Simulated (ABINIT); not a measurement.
AlAs:

```xyz
2
Lattice="0.0000 2.8304 2.8304 2.8304 0.0000 2.8304 2.8304 2.8304 0.0000" Properties=species:S:1:pos:R:3 pbc="T T T"
As    4.2456    4.2456    4.2456
Al    0.0000    0.0000    0.0000
```

Base run:

```yaml
Program: ABINIT 10.8.3 (patched build)
Functional: PW91
Potentials_or_basis: JTH PAW PBE v2.0
Cutoff: 490 eV
k_mesh: 8 × 8 × 8
Occupations: fermi-dirac, width 0.05 eV
Spin: no spin polarisation
```

Its results: band gap on the k mesh 1.46 eV, indirect (least direct gap 2.02 eV); pressure 2.3 GPa.

Task: After a change of settings the same cell gave: band gap on the k mesh 1.32 eV, indirect (least direct gap 1.95 eV); pressure 0.7 GPa. Which change was it?
A. functional from PW91 to PBEsol
B. functional from PW91 to LDA
C. functional from PW91 to revPBE
D. functional from PW91 to r2SCAN

Result: A.

PBEsol binds more tightly than PW91, so the same cell stands under less pressure.

Caveats: the PAW data sets were made with another functional, which shifts forces and pressure a little.

Runs at the PBE level aren't shown here.

Run times: 10 timed runs behind this (inputs of 2 atoms) needed 46 s to 2.8 min of wall time each (median 50 s), on one thread of Arm Neoverse V1. Of these: LDA band structure, 46 s; PBEsol band structure, 51 s; PW91 band structure, 52 s; r2SCAN band structure, 2.8 min. Each time covers all that its run computed. The hosts were shared with other jobs.
